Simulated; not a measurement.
SCF settings and convergence: V

The cell (1 atom) is V as a measured crystal structure (space group Im-3m). Source: COD entry 4001364, which need not be the ambient phase.

```xyz
1
Lattice="-1.5133 1.5133 1.5133 1.5133 -1.5133 1.5133 1.5133 1.5133 -1.5133" Properties=species:S:1:pos:R:3 pbc="T T T"
V     0.0000    0.0000    0.0000
```

Atoms are numbered from 1 in the order listed.

All numbers below come from DFT, PBE, PAW, plane waves, scalar-relativistic (development build ahead of 0.2.0).

| Item | Value |
| --- | --- |
| Plane-wave cutoff | 420 eV |
| k-point mesh | 14×14×14 (Γ-centred) |
| Occupations | Fermi–Dirac smearing, 0.05 eV |
| Spin | collinear, starting moments V1 2.00 μB |

The starting density is a sum of atomic densities. β is the mixing step of the charge; the magnetisation has a step of its own, which the program sets unless it is named.

With one magnetic atom in the cell its copies can only be parallel; orders in a larger cell may lie lower. Only one magnetic start was run, with no search, so the state need not be the lowest.

Command:
```sh
dft run input.yaml --threads 2 --pin off --max-ram 5120MiB --backend cpu --events-out ev --progress --plain --runs-dir out
```

Machine: 2 threads of Arm Neoverse V2 (shared host).

Each row changes the named settings. The search for lower states is off throughout, and rows that name a mixer don't switch to direct minimisation unless they say so. “A, then B” is a new run with the settings A changed by B. Counts include iterations that the program adds to test a close or to solve more bands, and some failed runs stop two short of their limit.

```tsv
settings	iteration limit	outcome	wall time (s)	result against the default run
default SCF settings	default	converged in 16 iterations	2.1	reference
linear mixing, β 1.0, Kerker	50	not converged after 50 iterations	3.5	slow
linear mixing, β 1.0, Kerker, then iteration limit raised to 200	200	converged in 69 iterations	4.7	the same free energy
linear mixing, β 1.0, Kerker, then preconditioner removed	50	not converged after 50 iterations	9	cycles
linear mixing, β 1.0, Kerker, then β lowered to 0.25	50	not converged after 50 iterations	3.2	slow
linear mixing, β 0.7, no preconditioner	50	not converged after 50 iterations	5.7	cycles
linear mixing, β 0.7, no preconditioner, then β lowered to 0.175	50	not converged after 50 iterations	3.1	slow
linear mixing, β 0.7, no preconditioner, then mixing history raised to 8	50	converged in 18 iterations	1.7	the same free energy
linear mixing, β 0.7, no preconditioner, then Kerker preconditioner added	50	converged in 30 iterations	2.8	the same free energy
MSR1 mixing, preconditioner Resta	50	converged in 16 iterations	1.6	the same free energy, Resta's filter was dropped, as the levels read as a metal's, so the mixing went unfiltered
1 band beyond the filled ones	50	converged in 16 iterations	1.4	the same free energy
cutoff 520 eV	default	converged in 16 iterations	1.9	free energy shifted by -1.9 meV/atom, pressure -5.4 GPa against -5.3
2 bands beyond the filled ones	50	converged in 16 iterations	1.5	the same free energy
cutoff 30 eV	50	input refused	0.05	inconsistent input (basis.ecutwfc, kpoints): the smallest per-k basis holds n_pw = 1 plane waves (k-point 0, counted from 0 among those solved) but the deck needs at least 8 band(s) per channel, [...]
Broyden, β 1.0, history 8, no preconditioner	50	converged in 16 iterations	1.9	the same free energy
tetrahedron occupations	50	converged in 16 iterations	1.8	free energy shifted by +10.0 meV/atom, zero-width estimate shifted by +3.9 meV/atom, pressure -5.2 GPa against -5.3
cold smearing, width 1.2 eV	50	converged in 15 iterations	1.6	free energy shifted by +38.4 meV/atom, zero-width estimate shifted by +37.6 meV/atom, so these numbers say nothing of the material, pressure -4.3 GPa against -5.3
```

With the default settings (MSR1 mixing, preconditioner none) the run converges, non-magnetic, no gap on the k-mesh. At the default threshold and band count the same state takes 16 iterations at best (“default SCF settings”) and 69 at worst (“linear mixing, β 1.0, Kerker, then iteration limit raised to 200”). 6 of 17 runs gave no result.
